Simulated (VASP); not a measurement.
Here is a VASP 6.6.1 calculation.

File run.py:

```python
from ase.calculators.vasp import Vasp
from ase.dft.bandgap import bandgap
from ase.spacegroup import crystal

atoms = crystal(
    ['Se', 'Ge'],
    basis=[[0.5, 0.0, 0.0], [0.0, 0.0, 0.0]],
    spacegroup=225,
    setting=1,
    cellpar=[5.61690731, 5.61690731, 5.61690731, 90.0, 90.0, 90.0],
    primitive_cell=True,
)
calc = Vasp(
    directory='calc',
    xc='pbe',
    pp='PBE',
    setups='recommended',
    prec='Accurate',
    encut=520,
    ediff=1e-06,
    ismear=0,
    sigma=0.1,
    lreal=False,
    lasph=True,
    nelm=80,
    algo='Normal',
    isif=2,
    lwave=False,
    lcharg=False,
    kpts=[8, 8, 8],
    gamma=True,
    nbands=17,
)
atoms.calc = calc

print('energy (eV):', atoms.get_potential_energy())
print('free energy (eV):', atoms.get_potential_energy(force_consistent=True))
print('forces (eV/A):')
print(atoms.get_forces())
print('stress (eV/A^3, Voigt):', atoms.get_stress())
print('Fermi level (eV):', calc.get_fermi_level())
gap, top, bottom = bandgap(calc)
print('band gap (eV):', gap, 'from (spin, k, band)', top, 'to', bottom)
```

Potentials or basis: VASP PAW PBE potentials, release 64 (Se, Ge_d).

The run is started by

```sh
$ python run.py
```

Problem. Predict the band gap on the k mesh.

Solution. 0.14 eV, direct.

Problem. Predict the pressure.

Solution. 1.5 GPa.

A k mesh can miss the band edges.

Cost: the PBE single point behind this (2 atoms in its input) took 23 s (wall time) on one MPI rank of Intel Xeon Platinum 8488C (Sapphire Rapids). The host was shared with other jobs, which can slow a run.
